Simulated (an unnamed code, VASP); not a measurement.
One calculation of Mo2H, two programs

```xyz
3
Lattice="2.3166 -1.5508 -0.0665 2.3166 1.5508 -0.0665 -0.5749 0.0000 4.7397" Properties=species:S:1:pos:R:3 pbc="T T T"
Mo    3.2666    0.0000    3.3537
Mo    0.7918    0.0000    1.2530
H     2.3166    0.0000   -0.0665
```

Alike in both runs: functional PBE; k mesh 8 × 8 × 4; occupations gaussian, width 0.1 eV; no spin polarisation.

The unnamed code relaxed the structure, and its values are those at the end. VASP's run is a single point on that final structure, the one shown.

|  | VASP | unnamed code |
| --- | --- | --- |
| version | VASP 6.6.1 | unnamed code |
| potentials or method | VASP PAW PBE potentials, release 64 (Mo_sv, H) | scalar-relativistic, plane waves, PAW |
| plane-wave cutoff (eV) | 520 | 420 |
| valence electrons in the cell | 29 | 29 |

|  | VASP | unnamed code | unnamed code less VASP |
| --- | --- | --- | --- |
| gap on the k mesh at the Fermi level (eV) | none | none | - |
| pressure (GPa) | 0.5 | 0.1 | -0.41 |

A gap of «none» marks a metal or a gap that the smearing closes.

Run times:

|  | unnamed code | VASP |
| --- | --- | --- |
| wall time | 18 s | not given |
| run on | 1 thread | 1 core |
| processor | not recorded | Intel Xeon 6975P-C (Granite Rapids) |
| launch command | `dft run input.yaml --threads 1 --pin off --max-ram 1331MiB --backend cpu --events-out ev --progress --plain --runs-dir out` | `mpirun -np 1 vasp_std > vasp.out` |

Each run was timed once on a shared host, so it is rough. The unnamed code's time covers its whole relaxation, of 7 steps. The unnamed code was a development build. These times show the scale of the cost.
